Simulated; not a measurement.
Set up this calculation, as the native input.

| Property | Result |
| --- | --- |
| Task | single point |
| Functional | PBEsol |
| Potentials or basis | built-in PAW |
| Cutoff | 420 eV (not typed: the program's choice for these potentials) |
| k mesh | 8 × 8 × 8 |
| Occupations | fermi-dirac, width 0.05 eV |
| Spin | collinear spin, ferromagnetic start |
| Starting moments | [4.0, 2.0] μB |
| Fixed moment | 6 μB |

TiCo:

```
Co Ti
1.0
     2.98611    0.00000    0.00000
     0.00000    2.98611    0.00000
     0.00000    0.00000    2.98611
Co Ti
1 1
Direct
  0.50000 0.50000 0.50000
  0.00000 0.00000 0.00000
```

The cell comes from a database or a generator and needn't be the stable form of this composition.

One way to write it, as run:

input.yaml

```yaml
crystal:
  lattice:
    - [2.98611099, 0.0, 0.0]
    - [0.0, 2.98611099, 0.0]
    - [0.0, 0.0, 2.98611099]
  atoms:
    - { symbol: Co, position: [0.5, 0.5, 0.5], spin: 4.0 }
    - { symbol: Ti, position: [0.0, 0.0, 0.0], spin: 2.0 }
hamiltonian:
  xc: pbesol
  pseudopotentials: { kind: paw }
magnetization:
  spin_polarized: true
  initial_magnetization: 6.0
  spin_locking: { lock_magnetization: hard }
kpoints:
  mp_grid: { grid: [8, 8, 8] }
scf:
  occupations: { method: fermi_dirac, width: 0.05 }
  lower_state_search: "off"
output:
  forces: true
  stress: true
  eigenvalues: true
  write_density: true
  write_potential: true
  elf: true
  volumetric_format: npy
```

Potentials or basis: built-in PAW.

Run with:

```sh
$ dft run input.yaml --threads 2 --pin off --max-ram 5632MiB --backend cpu --events-out ev --progress --plain --runs-dir out
```

Results of the run:

```yaml
Pressure: 37.3 GPa
Net_moment: 6.00 μB per cell
Absolute_moment: 6.00 μB per cell
Site_moments: Co +2.87; Ti +1.91 μB
```

Caveat: the pressure on the cell as given is tens of GPa; the total moment is fixed, so each spin has its own Fermi level; the PAW data sets come from PBE, with cores solved anew for the run's functional, which leaves a small shift of forces and pressure; the thresholds are loose for stress.

Wall time 1.9 s on 2 threads of Arm Neoverse V2 (shared host), peak memory 0.31 GiB.
